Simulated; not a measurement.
B₄C (R-3m) from a database structure at its r2SCAN geometry, run at 2 levels of theory. Spin-unpolarised throughout; all numbers are computed.

The HSE06 input:
```yaml
crystal:
  lattice:
    - [2.8162512454, 1.6259634146, 4.0251486981]
    - [-2.8162512454, 1.6259634146, 4.0251486981]
    - [0.0, -3.2519268293, 4.0251486981]
  atoms:
    - { symbol: B, position: [0.3084668584, 0.8064228081, 0.8064228081] }
    - { symbol: B, position: [0.8064228081, 0.8064228081, 0.3084668584] }
    - { symbol: B, position: [0.8064228081, 0.3084668584, 0.8064228081] }
    - { symbol: B, position: [0.6915331416, 0.1935771919, 0.1935771919] }
    - { symbol: B, position: [0.1935771919, 0.1935771919, 0.6915331416] }
    - { symbol: B, position: [0.1935771919, 0.6915331416, 0.1935771919] }
    - { symbol: B, position: [0.6702486198, 0.9940660898, 0.9940660898] }
    - { symbol: B, position: [0.9940660898, 0.9940660898, 0.6702486198] }
    - { symbol: B, position: [0.9940660898, 0.6702486198, 0.9940660898] }
    - { symbol: B, position: [0.3297513802, 0.0059339102, 0.0059339102] }
    - { symbol: B, position: [0.0059339102, 0.0059339102, 0.3297513802] }
    - { symbol: B, position: [0.0059339102, 0.3297513802, 0.0059339102] }
    - { symbol: C, position: [0.6097615056, 0.6097615056, 0.6097615056] }
    - { symbol: C, position: [0.3902384944, 0.3902384944, 0.3902384944] }
    - { symbol: C, position: [0.5, 0.5, 0.5] }
kpoints:
  mp_grid: { grid: [4, 4, 4] }
  band_path:
    path:
      - [0.0, 0.0, 0.0]
      - [0.5, 0.5, 0.5]
      - [0.7245489831, 0.2754510169, 0.5]
      - [0.5, -0.2754510169, 0.2754510169]
      - [0.5, 0.0, 0.0]
      - [0.3877255085, -0.3877255085, 0.0]
      - [0.6122744915, 0.0, 0.3877255085]
      - [0.5, 0.0, 0.5]
      - [-0.013021, -0.013021, 0.322917]
      - [-0.109375, -0.109375, 0.432292]
    npoints: 1
hamiltonian:
  xc: hse06
scf:
  occupations: { method: fixed }
  n_extra_bands: 7
output:
  forces: true
  stress: true
  eigenvalues: true
```

Main results, then, where recorded, the levels near the gap in eV from the Fermi energy (columns number the bands from 0), one row a point of the path (Γ, T, H₂, H₀, L, S₀, S₂, F, (-0.013, -0.013, 0.323), (-0.109, -0.109, 0.432)):
```
Crystal: 15 atoms, lattice volume = 110.590 Å³
Symmetry: 12 space group operations
Space group: R-3m (ITA 166)
```
```
Basis set: ecut = 420 eV, 2185 PW (Γ)
k-points: 13 of 64
Exchange kernel: α = 0.2500, screened, ω = 0.2079 Å⁻¹, Wigner–Seitz truncation, v(0) = 1045.5605 eV·Å³, q-mesh 4×4×4
hybrid outer 1: dexx = +1.444e-2 eV, tail = 2.95e-5 eV
hybrid outer 2: dexx = +5.773e-7 eV, tail = 2.57e-8 eV, Δε = 1.28e-3 eV, ΔF = 7.66e-3 eV/Å
hybrid SCF converged: 2 outer / 10 inner (+5 warm-up)
Free energy (F): -2625.631518 eV
Fermi energy:    7.370516 eV
--- Forces (eV/Å), atoms counted from 1 ---
  atom   1  B       0.00495      0.00286    -0.04236
  atom   2  B       0.00000    -0.00571    -0.04236
  atom   3  B     -0.00495      0.00286    -0.04236
  atom   4  B     -0.00495    -0.00286      0.04236
  atom   5  B       0.00000      0.00571      0.04236
  atom   6  B       0.00495    -0.00286      0.04236
  atom   7  B       0.04583      0.02646      0.06210
  atom   8  B       0.00000    -0.05292      0.06210
  atom   9  B     -0.04583      0.02646      0.06210
  atom  10  B     -0.04583    -0.02646    -0.06210
  atom  11  B       0.00000      0.05292    -0.06210
  atom  12  B       0.04583    -0.02646    -0.06210
  atom  13  C       0.00000      0.00000    -0.05360
  atom  14  C       0.00000      0.00000      0.05360
  atom  15  C       0.00000      0.00000      0.00000
--- Stress (GPa, compression-positive) ---
       -1.957732       0.000000       0.000000
        0.000000      -1.957732       0.000000
        0.000000       0.000000      -2.157095
  P = ⅓ Tr σ = -2.0242 GPa (-20.242 kbar)
```
```tsv
band_19	band_20	band_21	band_22	band_23	band_24	band_25	band_26
-1.728	-0.943	-0.943	-0.054	-0.054	3.666	3.666	6.146
-2.752	-1.222	-0.571	-0.571	-0.187	2.955	2.955	5.278
-2.034	-1.913	-1.464	-0.989	-0.883	3.115	3.372	5.187
-2.034	-1.913	-1.464	-0.989	-0.883	3.115	3.372	5.187
-2.667	-2.057	-1.849	-0.909	-0.009	2.542	3.361	5.474
-2.193	-2.073	-1.992	-0.724	-0.636	2.942	3.442	4.746
-2.193	-2.073	-1.992	-0.724	-0.636	2.942	3.442	4.746
-2.530	-1.880	-1.649	-0.635	-0.350	3.354	3.476	4.612
-2.348	-1.779	-1.276	-1.071	0.010	2.798	3.580	6.057
-2.573	-1.989	-1.662	-0.963	-0.272	2.534	3.358	5.470
```

HSE06 gives an indirect gap of 2.52 eV, from k = (-0.013, -0.013, 0.323) to k = (-0.109, -0.109, 0.432); the least direct gap is 2.55 eV at L.

Q: In the first input these blocks are replaced (the band path and keys that only write files left aside):
```yaml
hamiltonian:
  xc: pbe0
```
What comes out?

A:
```
Basis set: ecut = 420 eV, 2185 PW (Γ)
k-points: 13 of 64
Exchange kernel: α = 0.2500, full range, Wigner–Seitz truncation, v(0) = 12766.2226 eV·Å³, q-mesh 4×4×4
hybrid outer 1: dexx = +2.204e-2 eV, tail = 3.72e-5 eV
hybrid outer 2: dexx = +1.236e-6 eV, tail = 1.35e-8 eV, Δε = 1.57e-3 eV, ΔF = 6.75e-3 eV/Å
hybrid SCF converged: 2 outer / 11 inner (+5 warm-up)
Free energy (F): -2626.411994 eV
Fermi energy:    6.992947 eV
--- Forces (eV/Å), atoms counted from 1 ---
  atom   1  B     -0.00444    -0.00257    -0.04479
  atom   2  B       0.00000      0.00513    -0.04479
  atom   3  B       0.00444    -0.00257    -0.04479
  atom   4  B       0.00444      0.00257      0.04479
  atom   5  B       0.00000    -0.00513      0.04479
  atom   6  B     -0.00444      0.00257      0.04479
  atom   7  B       0.05347      0.03087      0.07233
  atom   8  B       0.00000    -0.06175      0.07233
  atom   9  B     -0.05347      0.03087      0.07233
  atom  10  B     -0.05347    -0.03087    -0.07233
  atom  11  B       0.00000      0.06175    -0.07233
  atom  12  B       0.05347    -0.03087    -0.07233
  atom  13  C       0.00000      0.00000    -0.08208
  atom  14  C       0.00000      0.00000      0.08208
  atom  15  C       0.00000      0.00000      0.00000
--- Stress (GPa, compression-positive) ---
       -2.028790       0.000000       0.000000
        0.000000      -2.028790       0.000000
        0.000000       0.000000      -2.384765
  P = ⅓ Tr σ = -2.1474 GPa (-21.474 kbar)
```
```tsv
band_19	band_20	band_21	band_22	band_23	band_24	band_25	band_26
-1.737	-0.934	-0.934	-0.055	-0.055	4.407	4.407	6.886
-2.772	-1.222	-0.558	-0.558	-0.176	3.687	3.687	6.008
-2.046	-1.923	-1.471	-0.988	-0.877	3.850	4.115	5.921
-2.046	-1.923	-1.471	-0.988	-0.877	3.850	4.115	5.921
-2.681	-2.073	-1.855	-0.907	-0.009	3.264	4.102	6.210
-2.204	-2.092	-2.002	-0.714	-0.636	3.672	4.187	5.472
-2.204	-2.092	-2.002	-0.714	-0.636	3.672	4.187	5.472
-2.539	-1.888	-1.660	-0.636	-0.340	4.095	4.222	5.340
-2.358	-1.793	-1.281	-1.071	0.010	3.526	4.323	6.800
-2.586	-2.001	-1.665	-0.962	-0.273	3.253	4.099	6.204
```
The PBE0 gap is indirect, 3.24 eV (k = (-0.013, -0.013, 0.323) to k = (-0.109, -0.109, 0.432)), below the direct gap of 3.27 eV at L. The mean pressure at these positions is -2.1 GPa, compression counted positive. The stress of a hybrid is loosely converged here.

Totals of different functionals can't be compared.

The meshes of the hybrids are coarse, so their gaps aren't converged to the digits shown.

Wall-clock times with 15 atoms in the input: PBE band structure, 13 s; PBE relaxation, 15 s; r2SCAN relaxation, 21 s; PBE0 single point, 57 s; HSE06 single point, 57 s. They ran on one NVIDIA H100 GPU, with 2 threads of AMD EPYC 7R13 (Zen 3). This isn't a like-for-like benchmark. The hosts were shared, so the times are rough. The program was a development build.
